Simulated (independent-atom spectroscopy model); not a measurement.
# MoIr: neutron scattering length density

Material: MoIr, density 16.343 g/cm³ (from a cell in the Crystallography Open Database). Computed from tabulated neutron scattering lengths and cross sections; absorption goes as the wavelength, and magnetic scattering is left out. The compound holds a resonant absorber, so the scattering length and the 1/v rule are uncertain.

Wavelength 10 Å.

```
Scattering length density                                : 5.91 × 10⁻⁶ Å⁻²
Absorption coefficient                                   : 81.2 cm⁻¹
Incoherent coefficient                                   : 0.00137 cm⁻¹
N × coherent cross section (no crystal structure)        : 0.675 cm⁻¹
1/e length, absorption and incoherent                    : 0.123 mm
X-ray scattering length density at Cu Kα (rₑNΣf₁, Henke) : 110 × 10⁻⁶ Å⁻²
```
